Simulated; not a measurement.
Stress against strain in CuCl

```yaml
crystal:
  lattice:
    - [3.91000, 0.00000, 0.00000]
    - [-1.95500, 3.38616, 0.00000]
    - [0.00000, 0.00000, 6.42000]
  atoms:
    - { symbol: Cu, position: [0.33333, 0.66667, 0.00000] }
    - { symbol: Cu, position: [0.66667, 0.33333, 0.50000] }
    - { symbol: Cl, position: [0.33333, 0.66667, 0.38500] }
    - { symbol: Cl, position: [0.66667, 0.33333, 0.88500] }
```

Atom numbers follow the list: Cu1, Cu2, Cl3, Cl4.

The cell comes from COD entry 9008865, which wasn't checked; take it as a given geometry.

Computed with DFT, PBEsol, all-electron LAPW, scalar-relativistic.

Settings: a Γ-centred 12×12×7 k mesh, Fermi–Dirac smearing of 0.03 eV, basis error target 0.5 meV/atom, no spin polarisation.

The strain is applied along the Cartesian axes of the cell as listed (the other components stay zero). Fractional coordinates are held (clamped ions).

σ is the change of stress from the unstrained cell, whose pressure is -5.89 GPa (positive in compression); in σ tension is positive, so slopes are stress–strain coefficients at that pressure.

Only quantities that a quadratic follows smoothly over the whole series are listed; rougher ones are left out.

```tsv
εzz	σzz (GPa)	σxx (GPa)
-0.0200	-1.05	-0.28
-0.0100	-0.49	-0.13
0.0000	0.00	0.00
0.0200	0.77	0.23
```

Task: Fit the series and read off the stiffness at zero strain.

Result: Least-squares fits y = p0 + p1 x + p2 x² to the rows give σzz (GPa): p1 = 45.5, p2 = -350; σxx (GPa): p1 = 12.7, p2 = -66. So C33 = 46 GPa and C13 = 13 GPa, for these axes.

Task: One run, at εzz = 0.0100, is withheld. Predict its row.

Result: The fits give 0.42, 0.12; the run gave 0.42, 0.12.

Cost: 5 timed runs behind this (inputs of 4 atoms) took 52 s to 4.1 min of wall time each (median 54 s), on one thread of AMD EPYC 9R45 (Zen 5) or Arm Neoverse V1. Launch command: `dft run input.yaml --threads 1 --pin off --max-ram 4096MiB --backend cpu --events-out ev --progress --plain --runs-dir out`. The hosts were shared with other jobs. The program was a development build.
